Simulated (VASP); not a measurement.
# MoSe2 in VASP: further runs

Aim: see how the results for MoSe2 move with the level of theory and the settings. Levels: PBE, PBE+D3(BJ). Tasks: relaxation of cell and atoms.

Program: VASP 6.6.1. These are calculated values, not measurements. Logs are shortened: lines on timing, memory, paths and dates and some standing lists are left out, and cuts for length are marked.

## Step 1: The structure

The cell holds a slab with vacuum, 6 atoms: a = 3.321 Å, b = 3.321 Å, c = 27.675 Å, α = 90.00°, β = 90.00°, γ = 120.00°.

## Step 2: Relaxation of cell and atoms, PBE

The input, INCAR:

```
PREC = Accurate ; ENCUT = 600
EDIFF = 1E-7 ; ISMEAR = 0
SIGMA = 0.03 ; LREAL = False
LASPH = True ; NELM = 80
ALGO = Normal ; ISIF = 3
LWAVE = False ; LCHARG = False
GGA = PE ; IBRION = 2
NSW = 90 ; EDIFFG = -0.005
LATTICE_CONSTRAINTS = .TRUE. .TRUE. .FALSE. ; KPAR = 2
```

The input, KPOINTS:

```
Automatic mesh
0
Gamma
  12 12 1
```

The input, POSCAR:

```
MoSe2                                   
1.0
    3.3213585088      0.0000000000      0.0000000000
   -1.6606792544      2.8763808461      0.0000000000
    0.0000000000      0.0000000000     27.6750000000
  Se              Mo            
     4     2
Direct
     0.3333333300000021    0.6666666699999979    0.3060491805443371
     0.3333333300000021    0.6666666699999979    0.4267661816197116
     0.6666666699999979    0.3333333300000021    0.5732338183802881
     0.6666666699999979    0.3333333300000021    0.6939508194556632
     0.6666666699999979    0.3333333300000021    0.3664107448125652
     0.3333333300000021    0.6666666699999979    0.6335892551874349
```

Potentials or basis: VASP PAW PBE potentials, release 64 (Se, Mo_sv).

Launch:

```
$ cat potpaw_PBE.64/Se/POTCAR potpaw_PBE.64/Mo_sv/POTCAR > POTCAR
$ mpirun -np 2 vasp_std > vasp.out
```

OUTCAR:

```text
PREC = Accurate
   ENCUT = 600
   EDIFF = 1E-7
   ISMEAR = 0
   LREAL = False
   LASPH = True
   NELM = 80
   ISIF = 3
   GGA = PE
   IBRION = 2
   NSW = 90
   EDIFFG = -0.005

 ion  position               nearest neighbor table
   1  0.333  0.667  0.306-   5 2.54   5 2.54   5 2.54
   2  0.333  0.667  0.427-   5 2.54   5 2.54   5 2.54
   3  0.667  0.333  0.573-   6 2.54   6 2.54   6 2.54
   4  0.667  0.333  0.694-   6 2.54   6 2.54   6 2.54
   5  0.667  0.333  0.366-   2 2.54   2 2.54   2 2.54   1 2.54   1 2.54   1 2.54
   6  0.333  0.667  0.634-   3 2.54   3 2.54   3 2.54   4 2.54   4 2.54   4 2.54

  LATTYP: Found a hexagonal cell.
 ALAT       =     3.3213585088
 C/A-ratio  =     8.3324338299

  Lattice vectors:

 A1 = (   3.3213585088,   0.0000000000,   0.0000000000)
 A2 = (  -1.6606792544,   2.8763808461,   0.0000000000)
 A3 = (   0.0000000000,   0.0000000000,  27.6750000000)

Analysis of symmetry for initial positions (statically):
=====================================================================
 Subroutine PRICEL returns:
 Original cell was already a primitive cell.

 Routine SETGRP: Setting up the symmetry group for a
 hexagonal supercell.

 Subroutine GETGRP returns: Found 12 space group operations
 (whereof 12 operations were pure point group operations)
 out of a pool of 24 trial point group operations.

The static configuration has the point symmetry D_3d.

Analysis of symmetry for dynamics (positions and initial velocities):
=====================================================================
 Subroutine PRICEL returns:
 Original cell was already a primitive cell.

 Routine SETGRP: Setting up the symmetry group for a
 hexagonal supercell.

 Subroutine GETGRP returns: Found 12 space group operations
 (whereof 12 operations were pure point group operations)
 out of a pool of 24 trial point group operations.

The dynamic configuration has the point symmetry D_3d.

 Subroutine INISYM returns: Found 12 space group operations
 (whereof 12 operations are pure point group operations),
 and found     1 'primitive' translations

----------------------------------------------------------------------------------------

                                     Primitive cell

  volume of cell :     264.3929

  direct lattice vectors                    reciprocal lattice vectors
     3.321358509  0.000000000  0.000000000     0.301081620  0.173829554  0.000000000
    -1.660679254  2.876380846  0.000000000     0.000000000  0.347659108  0.000000000
     0.000000000  0.000000000 27.675000000     0.000000000  0.000000000  0.036133695

  length of vectors
     3.321358509  3.321358511 27.675000000     0.347659108  0.347659108  0.036133695

  position of ions in fractional coordinates (direct lattice)
     0.333333330  0.666666670  0.306049181
     0.333333330  0.666666670  0.426766182
     0.666666670  0.333333330  0.573233818
     0.666666670  0.333333330  0.693950819
     0.666666670  0.333333330  0.366410745
     0.333333330  0.666666670  0.633589255

  ion indices of the primitive-cell ions
   primitive index   ion index
                 1           1
                 2           2
                 3           3
                 4           4
                 5           5
                 6           6

----------------------------------------------------------------------------------------

 KPOINTS: Automatic mesh

Automatic generation of k-mesh.
 Grid dimensions read from file:
 generate k-points for:   12   12    1

 Generating k-lattice:

  Cartesian coordinates                     Fractional coordinates (reciprocal lattice)
     0.025090135  0.014485796  0.000000000     0.083333333  0.000000000  0.000000000
     0.000000000  0.028971592  0.000000000     0.000000000  0.083333333  0.000000000
     0.000000000  0.000000000  0.036133695     0.000000000  0.000000000  1.000000000

  Length of vectors
     0.028971592  0.028971592  0.036133695

  Shift w.r.t. Gamma in fractional coordinates (k-lattice)
     0.000000000  0.000000000  0.000000000

 Subroutine IBZKPT returns following result:
 ===========================================

 Found     19 irreducible k-points:

 Following reciprocal coordinates:
            Coordinates               Weight
  0.000000  0.000000  0.000000      1.000000
  0.083333 -0.000000  0.000000      6.000000
  0.166667  0.000000  0.000000      6.000000
  0.250000  0.000000  0.000000      6.000000
  0.333333  0.000000  0.000000      6.000000
  0.416667  0.000000  0.000000      6.000000
[... 11 lines left out ...]
  0.333333  0.250000  0.000000     12.000000
  0.333333  0.333333  0.000000      2.000000
   k-points           NKPTS =     19   k-points in BZ     NKDIM =     19   number of bands    NBANDS=     31
   number of dos      NEDOS =    301   number of ions     NIONS =      6
   total plane-waves  NPLWV = 175616
   dimension x,y,z NGX =    28 NGY =   28 NGZ =  224
   dimension x,y,z NGXF=    56 NGYF=   56 NGZF=  448
   ions per type =               4   2
   NGX,Y,Z   is equivalent  to a cutoff of  14.02, 14.02, 13.46 a.u.
   NGXF,Y,Z  is equivalent  to a cutoff of  28.03, 28.03, 26.91 a.u.
 SYSTEM =  unknown system
   PREC   = accura    normal or accurate (medium, high low for compatibility)
   ISTART =      0    job   : 0-new  1-cont  2-samecut
   ICHARG =      2    charge: 1-file 2-atom 10-const
   ISPIN  =      1    spin polarized calculation?
   LNONCOLLINEAR =      F non collinear calculations
   LSORBIT =      F    spin-orbit coupling
   LASPH  =      T    aspherical Exc in radial PAW
   ENCUT  =  600.0 eV  44.10 Ry    6.64 a.u.   6.63  6.63 55.27*2*pi/ulx,y,z
   NELM   =     80;   NELMIN=  2; NELMDL= -5     # of ELM steps
   EDIFF  = 0.1E-06   stopping-criterion for ELM
   LREAL  =      F    real-space projection
   EDIFFG = -.5E-02   stopping-criterion for IOM
   NSW    =     90    number of steps for IOM
   IBRION =      2    ionic relax: 0-MD 1-quasi-New 2-CG
   NFREE  =      1    steps in history (QN), initial steepest desc. (CG)
   ISIF   =      3    stress and relaxation
   ISYM   =      2    0-nonsym 1-usesym 2-fastsym
   POTIM  = 0.5000    time-step for ionic-motion
   TEBEG  =    0.0;   TEEND  =   0.0 temperature during run
   PSTRESS=    0.0 pullay stress
   NELECT =      52.0000    total number of electrons
   NUPDOWN=      -1.0000    fix difference up-down
   EMIN   =  10.00;   EMAX   =-10.00  energy-range for DOS
   EFERMI =   0.00;   METHOD = LEGACY
   ISMEAR =     0;   SIGMA  =   0.03  broadening in eV -4-tet -1-fermi 0-gaus
   EFERMI_NEDOS =   21; number of points for ismear=-14 and -15
   IALGO  =     38    algorithm
   IMIX   =      4    mixing-type and parameters
     AMIX     =   0.40;   BMIX     =  1.00
     AMIX_MAG =   1.60;   BMIX_MAG =  1.00
  volume/ion in A,a.u.               =      44.07       297.37
  Fermi-wavevector in a.u.,A,eV,Ry     =   0.952049  1.799112 12.332287  0.906398
  Thomas-Fermi vector in A             =   2.080576
   LORBIT       =      0    0 simple, 1 ext, 2 COOP (PROOUT), +10 PAW based schemes
   GGA     = PE    functional components
   LHFCALC =     F    Hartree Fock is set to
   AEXX    =    0.0000 exact exchange contribution
   IVDW    =     0    specifies the selected vdW correction
   LEPSILON=     F    determine dielectric tensor
   LRPA    =     F    only Hartree local field effects (RPA)
 conjugate gradient relaxation of ions
 non-spin polarized calculation
 Gauss-broadening in eV      SIGMA  =   0.03
  energy-cutoff  :      600.00
  volume of cell :      264.39
 maximum number of plane-waves:      8955
 NGX is ok and might be reduce to    28
   NGX = 13   NGY = 13   NGZ =111

--------------------------------------- Ionic step        1  -------------------------------------------

 number of electron      51.9999999 magnetization

 Free energy of the ion-electron system (eV)
  ---------------------------------------------------
  ext. energy  EPLUGINS =         0.00000000
  ---------------------------------------------------
  free energy    TOTEN  =       -39.98265256 eV

  energy without entropy =      -39.98265256  energy(sigma->0) =      -39.98265256

------------------------ aborting loop because EDIFF is reached ----------------------------------------

  FORCE on cell =-STRESS in cart. coord.  units (eV):
  Direction    XX          YY          ZZ          XY          YZ          ZX
  --------------------------------------------------------------------------------------
  -------------------------------------------------------------------------------------
  Total        0.0108157      0.0108157      0.0014307      0.0000000      0.0000000      0.0000000
  in kB        0.0655414      0.0655414      0.0086699      0.0000000      0.0000000      0.0000000
  external PRESSURE =       0.0465843 kB  Pullay stress =       0.0000000 kB
[... 65 lines left out ...]
  energy  without entropy=      -39.9826527464  energy(sigma->0) =      -39.98265275

--------------------------------------- Ionic step        3  -------------------------------------------

 number of electron      51.9999999 magnetization

 Free energy of the ion-electron system (eV)
  ---------------------------------------------------
  ext. energy  EPLUGINS =         0.00000000
  ---------------------------------------------------
  free energy    TOTEN  =       -39.98265449 eV

  energy without entropy =      -39.98265449  energy(sigma->0) =      -39.98265449

 E-fermi :   0.1727     XC(G=0):  -5.4316

 val. band max:       -0.0998507313   @ k =   0.3333   0.3333   0.0000
 cond. band min:       1.3355629349   @ k =   0.3333   0.3333   0.0000
 fundamental gap:      1.4354136662
 Fermi energy:         0.1726938460

 k-point     1 :       0.0000    0.0000    0.0000
  band No.  band energies     occupation
      1     -60.9549      2.00000
      2     -60.9549      2.00000
      3     -35.0972      2.00000
      4     -35.0972      2.00000
      5     -34.9383      2.00000
      6     -34.9383      2.00000
[... 668 lines left out ...]
  FREE ENERGIE OF THE ION-ELECTRON SYSTEM (eV)
  ---------------------------------------------------
  free  energy   TOTEN  =       -39.9826544852 eV

  energy  without entropy=      -39.9826544852  energy(sigma->0) =      -39.98265449

 reached required accuracy - stopping structural energy minimisation
```

Wall time 3.2 min (2 MPI ranks of AMD EPYC 9R45 (Zen 5), shared host); peak memory 0.53 GiB.

What came out:

```
Free energy               : -39.9827 eV
Energy gained by relaxing : 0.0 meV/atom
Ionic steps               : 3
Band gap on the k mesh    : 1.44 eV, direct
```

Final structure:
```
Se Mo
1.0
     3.32150    0.00000    0.00000
    -1.66075    2.87650    0.00000
     0.00000    0.00000   27.67500
Se Mo
4 2
Direct
  0.33333 0.66667 0.30605
  0.33333 0.66667 0.42677
  0.66667 0.33333 0.57323
  0.66667 0.33333 0.69395
  0.66667 0.33333 0.36640
  0.33333 0.66667 0.63360
```

Caveat: without dispersion, layers of such crystals drift apart on relaxing, which shifts levels and gaps; volumes and pressures include the vacuum. A hybrid or GW would open this gap; PBE tends to underestimate it.

## Step 3: Relaxation of cell and atoms, PBE+D3(BJ)

This run uses another cell than the first one, of 43.18 Å³/atom, 0.980 times its volume.

The input, INCAR:

```
PREC = Accurate
ENCUT = 600
EDIFF = 1E-6
ISMEAR = 0
SIGMA = 0.03
LREAL = False
LASPH = True
NELM = 80
ALGO = Normal
ISIF = 3
LWAVE = False
LCHARG = False
GGA = PE
IVDW = 12
IBRION = 2
NSW = 90
EDIFFG = -0.01
LATTICE_CONSTRAINTS = .TRUE. .TRUE. .FALSE.
KPAR = 4
```

KPOINTS is that of step 2.

The input, POSCAR:

```
MoSe2
1.0
    3.2880000000      0.0000000000      0.0000000000
   -1.6440000000      2.8474915300      0.0000000000
    0.0000000000      0.0000000000     27.6750000000
Se Mo
4 2
Direct
    0.3333333300      0.6666666700      0.3252032500
    0.3333333300      0.6666666700      0.4417344200
    0.6666666700      0.3333333300      0.5582655800
    0.6666666700      0.3333333300      0.6747967500
    0.6666666700      0.3333333300      0.3834688300
    0.3333333300      0.6666666700      0.6165311700
```

Potentials or basis: VASP PAW PBE potentials, release 64 (Se, Mo_sv).

Launch:

```
$ cat potpaw_PBE.64/Se/POTCAR potpaw_PBE.64/Mo_sv/POTCAR > POTCAR
$ mpirun -np 4 vasp_std > vasp.out
```

OUTCAR:

```text
PREC = Accurate
   ENCUT = 600
   EDIFF = 1E-6
   ISMEAR = 0
   LREAL = False
   LASPH = True
   NELM = 80
   ISIF = 3
   GGA = PE
   IVDW = 12
   IBRION = 2
   NSW = 90
   EDIFFG = -0.01
 IVDW          = 12

 ion  position               nearest neighbor table
   1  0.333  0.667  0.325-   5 2.49   5 2.49   5 2.49
   2  0.333  0.667  0.442-   5 2.49   5 2.49   5 2.49
   3  0.667  0.333  0.558-   6 2.49   6 2.49   6 2.49
   4  0.667  0.333  0.675-   6 2.49   6 2.49   6 2.49
   5  0.667  0.333  0.383-   1 2.49   1 2.49   1 2.49   2 2.49   2 2.49   2 2.49
   6  0.333  0.667  0.617-   4 2.49   4 2.49   4 2.49   3 2.49   3 2.49   3 2.49

  LATTYP: Found a hexagonal cell.
 ALAT       =     3.2880000000
 C/A-ratio  =     8.4169708029

  Lattice vectors:

[... 309 lines left out ...]
  free  energy   TOTEN  =       -42.3123899905 eV

  energy  without entropy=      -42.3123899905  energy(sigma->0) =      -42.31238999

[... ionic steps 4 to 18 ...]

--------------------------------------- Ionic step       19  -------------------------------------------

 number of electron      52.0000000 magnetization

------------------------ aborting loop because EDIFF is reached ----------------------------------------
[... 83 lines left out ...]
--------------------------------------- Ionic step       21  -------------------------------------------

 number of electron      52.0000000 magnetization

 Free energy of the ion-electron system (eV)
  ---------------------------------------------------
  ext. energy  EPLUGINS =         0.00000000
  ---------------------------------------------------
  free energy    TOTEN  =       -39.89031575 eV

  energy without entropy =      -39.89031575  energy(sigma->0) =      -39.89031575

 E-fermi :   0.4810     XC(G=0):  -5.3718

 val. band max:        0.2897721438   @ k =   0.0000   0.0000   0.0000
 cond. band min:       1.4065851612   @ k =   0.1667   0.1667   0.0000
 fundamental gap:      1.1168130174
 Fermi energy:         0.4809672710

 k-point     1 :       0.0000    0.0000    0.0000
  band No.  band energies     occupation
      1     -60.7629      2.00000
      2     -60.7629      2.00000
      3     -34.9321      2.00000
      4     -34.9320      2.00000
      5     -34.7343      2.00000
      6     -34.7343      2.00000
[... 672 lines left out ...]
  FREE ENERGIE OF THE ION-ELECTRON SYSTEM (eV)
  ---------------------------------------------------
  free  energy   TOTEN  =       -42.3519608530 eV

  energy  without entropy=      -42.3519608530  energy(sigma->0) =      -42.35196085

 reached required accuracy - stopping structural energy minimisation
```

CONTCAR:

```text
MoSe2
   1.00000000000000
     3.2804912698533868   -0.0000000000000000    0.0000000000000000
    -1.6402456349266934    2.8409887789240957    0.0000000000000000
     0.0000000000000000    0.0000000000000000   27.6750000000000007
  Se              Mo
     4     2
Direct
     0.3333333300000021    0.6666666699999979    0.3241727102985849
     0.3333333300000021    0.6666666699999979    0.4453146808508255
     0.6666666699999979    0.3333333300000021    0.5546853191491743
     0.6666666699999979    0.3333333300000021    0.6758272897014151
     0.6666666699999979    0.3333333300000021    0.3847385789444789
     0.3333333300000021    0.6666666699999979    0.6152614210555208

  0.00000000E+00  0.00000000E+00  0.00000000E+00
  0.00000000E+00  0.00000000E+00  0.00000000E+00
  0.00000000E+00  0.00000000E+00  0.00000000E+00
  0.00000000E+00  0.00000000E+00  0.00000000E+00
  0.00000000E+00  0.00000000E+00  0.00000000E+00
  0.00000000E+00  0.00000000E+00  0.00000000E+00
```

Wall time 7.4 min (4 MPI ranks of Intel Xeon 6975P-C (Granite Rapids), shared host); peak memory 0.56 GiB.

What came out:

- Free energy: -42.3520 eV
- Relaxed volume: 42.99 Å³/atom
- Relaxed cell: a = 3.280 Å, b = 3.280 Å, c = 27.675 Å, α = 90.00°, β = 90.00°, γ = 120.00°
- Space group after relaxing (to 0.05 Å): P-3m1 (No. 164)
- Energy gained by relaxing: 23.3 meV/atom
- Ionic steps: 21
- Largest force after relaxing: 0.010 eV/Å
- Band gap on the k mesh: 1.12 eV, indirect (least direct gap 1.51 eV)
- Dispersion energy per atom: -0.410 eV

Forces on the atoms (eV/Å):
```
Se   0.000  0.000 -0.010
Se   0.000  0.000  0.001
Se   0.000  0.000 -0.001
Se   0.000  0.000  0.010
Mo   0.000  0.000  0.007
Mo   0.000  0.000 -0.007
```

Step by step:
```tsv
step	energy change (eV)	largest force (eV/Å)	pressure (GPa)	volume (Å³)
1	0.0000	1.1595	2.31	259.11
2	-0.0679	0.2128	-1.78	268.48
3	-0.1002	0.2834	-0.39	264.97
4	-0.1345	0.1062	-0.15	260.11
5	-0.1387	0.0209	-0.01	257.73
6	-0.1386	0.0265	-0.02	257.87
7	-0.1387	0.0135	-0.08	258.00
8	-0.1387	0.0163	-0.07	258.01
9	-0.1388	0.0167	-0.08	257.93
10	-0.1389	0.0187	-0.05	257.67
11	-0.1388	0.0222	0.01	257.15
12	-0.1389	0.0199	-0.03	257.52
13	-0.1389	0.0212	-0.04	257.53
14	-0.1390	0.0264	-0.04	257.55
15	-0.1391	0.0374	-0.07	257.60
16	-0.1392	0.0579	-0.10	257.70
17	-0.1393	0.0503	-0.09	257.70
18	-0.1395	0.0290	-0.04	257.68
19	-0.1397	0.0275	0.03	257.65
20	-0.1398	0.0110	0.01	257.88
21	-0.1398	0.0097	0.01	257.93
```

Final structure:
```yaml
crystal:
  lattice:
    - [3.28049, 0.00000, 0.00000]
    - [-1.64025, 2.84099, 0.00000]
    - [0.00000, 0.00000, 27.67500]
  atoms:
    - { symbol: Se, position: [0.33333, 0.66667, 0.32417] }
    - { symbol: Se, position: [0.33333, 0.66667, 0.44531] }
    - { symbol: Se, position: [0.66667, 0.33333, 0.55469] }
    - { symbol: Se, position: [0.66667, 0.33333, 0.67583] }
    - { symbol: Mo, position: [0.66667, 0.33333, 0.38474] }
    - { symbol: Mo, position: [0.33333, 0.66667, 0.61526] }
```
